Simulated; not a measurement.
# Step by step: YAs, 20 steps of 3.0 fs from 500 K

Theory: DFT, PBE, all-electron LAPW, scalar-relativistic.

Command: `dft run input.yaml --threads 2 --pin off --max-ram 4096MiB --backend cpu --events-out ev --progress --plain --runs-dir out` The run took 14 min on 2 threads of Arm Neoverse V2, on a shared host, peak memory 0.72 GiB.

```yaml
crystal:
  lattice:
    - [0.0, 5.81, 5.81]
    - [2.905, 0.0, 2.905]
    - [2.905, 2.905, 0.0]
  atoms:
    - { symbol: "Y", position: [0.25, 0.5, 0.5] }
    - { symbol: "Y", position: [0.75, 0.5, 0.5] }
    - { symbol: As, position: [0.0, 0.0, 0.0] }
    - { symbol: As, position: [0.5, 0.0, 0.0] }
kpoints:
  mp_grid: { grid: [3, 6, 6] }
scf:
  occupations: { method: fermi_dirac, width: 0.08 }
hamiltonian:
  xc: pbe
  pseudopotentials: { kind: all_electron, lapw: { basis_error: 0.001 } }
output:
  forces: true
  stress: true
md:
  timestep: 3.0
  n_steps: 20
  ensemble: nve
  temperature: 500
  initial_velocities: maxwell_boltzmann
  seed: 679073
```

The geometry is COD entry 7222977, unchecked; take it as a test cell. It differs from other determinations.

Each frame lists Cartesian positions (Å) and forces (eV/Å). Free energies count from the first step, -307292.7616 eV.

Step 0 (t = 0.0 fs): E = 0.0 meV, T = 500 K, conserved energy 0.0 meV

```
Y     2.9050    2.9050    2.9050     0.000   0.000   0.000
Y     2.9050    5.8100    5.8100     0.000   0.000   0.000
As    0.0000    0.0000    0.0000     0.000   0.000   0.000
As    0.0000    2.9050    2.9050     0.000   0.000   0.000
```

Step 1 (t = 3.0 fs): E = +1.7 meV, T = 496 K, conserved energy 0.0 meV

```
Y     2.9027    2.9044    2.9012     0.007   0.010   0.003
Y     2.9156    5.8021    5.8148    -0.093   0.077  -0.012
As   -0.0046    0.0102    0.0037     0.049  -0.087  -0.034
As   -0.0053    2.9049    2.9001     0.037   0.000   0.043
```

Step 2 (t = 6.0 fs): E = +6.6 meV, T = 483 K, conserved energy 0.0 meV

```
Y     2.9004    2.9038    2.8973     0.014   0.020   0.006
Y     2.9261    5.7943    5.8197    -0.186   0.151  -0.023
As   -0.0091    0.0202    0.0074     0.096  -0.171  -0.069
As   -0.0105    2.9049    2.8953     0.076  -0.001   0.085
```

Step 3 (t = 9.0 fs): E = +14.5 meV, T = 463 K, conserved energy 0.0 meV

```
Y     2.8981    2.9032    2.8935     0.022   0.032   0.010
Y     2.9365    5.7866    5.8245    -0.279   0.221  -0.033
As   -0.0136    0.0301    0.0110     0.139  -0.251  -0.103
As   -0.0156    2.9048    2.8905     0.118  -0.002   0.126
```

Step 4 (t = 12.0 fs): E = +25.2 meV, T = 435 K, conserved energy +0.1 meV

```
Y     2.8958    2.9027    2.8896     0.029   0.044   0.016
Y     2.9466    5.7792    5.8292    -0.370   0.287  -0.042
As   -0.0178    0.0396    0.0145     0.179  -0.328  -0.138
As   -0.0206    2.9047    2.8859     0.161  -0.003   0.164
```

Step 5 (t = 15.0 fs): E = +38.3 meV, T = 402 K, conserved energy +0.1 meV

```
Y     2.8936    2.9022    2.8858     0.037   0.056   0.022
Y     2.9563    5.7720    5.8340    -0.459   0.349  -0.050
As   -0.0219    0.0488    0.0178     0.216  -0.400  -0.172
As   -0.0254    2.9046    2.8815     0.206  -0.004   0.200
```

Step 6 (t = 18.0 fs): E = +53.3 meV, T = 363 K, conserved energy +0.1 meV

```
Y     2.8914    2.9017    2.8820     0.045   0.069   0.029
Y     2.9655    5.7652    5.8386    -0.545   0.405  -0.057
As   -0.0257    0.0575    0.0209     0.249  -0.468  -0.204
As   -0.0300    2.9046    2.8773     0.251  -0.006   0.232
```

Step 7 (t = 21.0 fs): E = +69.5 meV, T = 322 K, conserved energy +0.2 meV

```
Y     2.8892    2.9013    2.8783     0.053   0.082   0.037
Y     2.9743    5.7587    5.8433    -0.627   0.457  -0.065
As   -0.0292    0.0657    0.0238     0.278  -0.530  -0.235
As   -0.0343    2.9045    2.8734     0.296  -0.008   0.262
```

Step 8 (t = 24.0 fs): E = +86.5 meV, T = 278 K, conserved energy +0.2 meV

```
Y     2.8871    2.9010    2.8746     0.060   0.094   0.047
Y     2.9824    5.7528    5.8478    -0.704   0.503  -0.073
As   -0.0324    0.0733    0.0265     0.303  -0.588  -0.263
As   -0.0382    2.9044    2.8698     0.340  -0.010   0.289
```

Step 9 (t = 27.0 fs): E = +103.5 meV, T = 234 K, conserved energy +0.2 meV

```
Y     2.8851    2.9008    2.8709     0.068   0.106   0.058
Y     2.9898    5.7473    5.8523    -0.775   0.545  -0.081
As   -0.0352    0.0801    0.0288     0.325  -0.639  -0.289
As   -0.0417    2.9043    2.8665     0.382  -0.012   0.312
```

Step 10 (t = 30.0 fs): E = +120.1 meV, T = 191 K, conserved energy +0.3 meV

```
Y     2.8831    2.9007    2.8673     0.074   0.118   0.071
Y     2.9965    5.7423    5.8567    -0.838   0.581  -0.091
As   -0.0377    0.0863    0.0307     0.343  -0.684  -0.311
As   -0.0448    2.9041    2.8636     0.421  -0.014   0.332
```

Step 11 (t = 33.0 fs): E = +135.7 meV, T = 151 K, conserved energy +0.3 meV

```
Y     2.8812    2.9007    2.8637     0.081   0.128   0.085
Y     3.0023    5.7379    5.8611    -0.894   0.611  -0.102
As   -0.0398    0.0916    0.0324     0.358  -0.723  -0.331
As   -0.0475    2.9040    2.8611     0.455  -0.016   0.348
```

Step 12 (t = 36.0 fs): E = +149.6 meV, T = 115 K, conserved energy +0.3 meV

```
Y     2.8793    2.9008    2.8602     0.087   0.137   0.100
Y     3.0073    5.7341    5.8653    -0.940   0.636  -0.114
As   -0.0414    0.0961    0.0336     0.369  -0.756  -0.346
As   -0.0495    2.9038    2.8589     0.484  -0.017   0.360
```

Step 13 (t = 39.0 fs): E = +161.5 meV, T = 85 K, conserved energy +0.4 meV

```
Y     2.8776    2.9011    2.8569     0.093   0.144   0.116
Y     3.0114    5.7309    5.8694    -0.977   0.655  -0.128
As   -0.0426    0.0998    0.0344     0.377  -0.781  -0.358
As   -0.0511    2.9037    2.8572     0.506  -0.018   0.369
```

Step 14 (t = 42.0 fs): E = +170.8 meV, T = 61 K, conserved energy +0.4 meV

```
Y     2.8759    2.9015    2.8536     0.099   0.148   0.134
Y     3.0145    5.7284    5.8734    -1.002   0.669  -0.144
As   -0.0434    0.1025    0.0349     0.382  -0.799  -0.365
As   -0.0520    2.9035    2.8559     0.521  -0.018   0.375
```

Step 15 (t = 45.0 fs): E = +177.4 meV, T = 44 K, conserved energy +0.4 meV

```
Y     2.8744    2.9021    2.8505     0.105   0.151   0.152
Y     3.0166    5.7265    5.8772    -1.016   0.676  -0.162
As   -0.0438    0.1043    0.0348     0.383  -0.810  -0.368
As   -0.0523    2.9032    2.8551     0.528  -0.018   0.378
```

Step 16 (t = 48.0 fs): E = +181.1 meV, T = 34 K, conserved energy +0.4 meV

```
Y     2.8729    2.9028    2.8475     0.110   0.151   0.171
Y     3.0178    5.7253    5.8809    -1.019   0.679  -0.182
As   -0.0437    0.1052    0.0344     0.381  -0.813  -0.366
As   -0.0520    2.9030    2.8547     0.527  -0.016   0.377
```

Step 17 (t = 51.0 fs): E = +181.8 meV, T = 33 K, conserved energy +0.4 meV

```
Y     2.8716    2.9036    2.8447     0.116   0.149   0.191
Y     3.0179    5.7247    5.8844    -1.009   0.675  -0.204
As   -0.0431    0.1051    0.0336     0.376  -0.809  -0.360
As   -0.0512    2.9027    2.8547     0.518  -0.015   0.374
```

Step 18 (t = 54.0 fs): E = +179.5 meV, T = 38 K, conserved energy +0.4 meV

```
Y     2.8703    2.9046    2.8420     0.121   0.144   0.211
Y     3.0171    5.7248    5.8877    -0.989   0.667  -0.229
As   -0.0422    0.1041    0.0323     0.368  -0.798  -0.349
As   -0.0497    2.9025    2.8552     0.500  -0.012   0.367
```

Step 19 (t = 57.0 fs): E = +174.6 meV, T = 51 K, conserved energy +0.4 meV

```
Y     2.8692    2.9057    2.8396     0.126   0.136   0.231
Y     3.0153    5.7256    5.8908    -0.957   0.653  -0.256
As   -0.0408    0.1021    0.0306     0.356  -0.780  -0.333
As   -0.0476    2.9022    2.8561     0.475  -0.009   0.358
```

Step 20 (t = 60.0 fs): E = +167.3 meV, T = 70 K, conserved energy +0.3 meV

```
Y     2.8682    2.9070    2.8374     0.131   0.127   0.251
Y     3.0125    5.7270    5.8937    -0.916   0.633  -0.284
As   -0.0390    0.0993    0.0285     0.342  -0.755  -0.312
As   -0.0450    2.9019    2.8574     0.443  -0.005   0.346
```

Problem. What is the mean temperature over the last 11 frames?

Solution. 79 K; so short a run of so small a cell isn't equilibrated.
